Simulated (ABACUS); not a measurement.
NiSe (Sederholmite):

```
Se Ni
1.0
     3.66130    0.00000    0.00000
    -1.83065    3.17078    0.00000
     0.00000    0.00000    5.35620
Se Ni
2 2
Direct
  0.66667 0.33333 0.75000
  0.33333 0.66667 0.25000
  0.00000 0.00000 0.50000
  0.00000 0.00000 0.00000
```

- Program: ABACUS 3.10.1
- Task: single point
- Functional: PBE
- Potentials or basis: PseudoDojo NC SR 0.4.1 PBE standard
- Cutoff: 1333 eV
- Density cutoff: 5333 eV
- Basis: plane waves
- k mesh: 8 × 8 × 5
- Occupations: fermi-dirac, width 0.05 eV
- Spin: collinear spin, ferromagnetic start
- Starting moments: [0.0, 0.0, 1.0, 1.0] μB

On this cell: pressure -0.2 GPa; largest force under 0.003 eV/Å; net moment 0.00 μB per cell; band gap on the k mesh none (metal or under the smearing width).

The same run follows on a disturbed copy (atoms moved at random, drawn with an rms of 0.05 Å):

```
Se Ni
1.0
     3.66130    0.00000    0.00000
    -1.83065    3.17078    0.00000
     0.00000    0.00000    5.35620
Se Ni
2 2
Direct
  0.66700 0.33290 0.75056
  0.34739 0.67441 0.24629
  0.99325 0.99167 0.49056
  0.01394 0.00965 0.00010
```

Question: What changes?

Answer: The energy (extrapolated to zero smearing) moves by +3.4 meV/atom; pressure 0.0 GPa; largest force 0.291 eV/Å; net moment 0.00 μB per cell; band gap on the k mesh none (metal or under the smearing width).

Forces in eV/Å, atoms in the order of the input:
```
Se   0.089  0.052 -0.128
Se  -0.153 -0.118  0.023
Ni   0.095  0.100  0.257
Ni  -0.031 -0.034 -0.151
```

Stress tensor (GPa, compression positive):
```
 1.02  0.16  0.06
 0.16  0.80  0.03
 0.06  0.03 -1.95
```

Time and hardware: of two timed runs behind this (PBE single point; inputs of 4 atoms), the shorter took 76 s of wall time and the longer 6.9 min, on 4 MPI ranks of Intel Xeon Platinum 8488C (Sapphire Rapids). Launch command: `OMP_NUM_THREADS=1 mpirun -np 4 abacus > log`. The hosts were shared, so the times are rough.
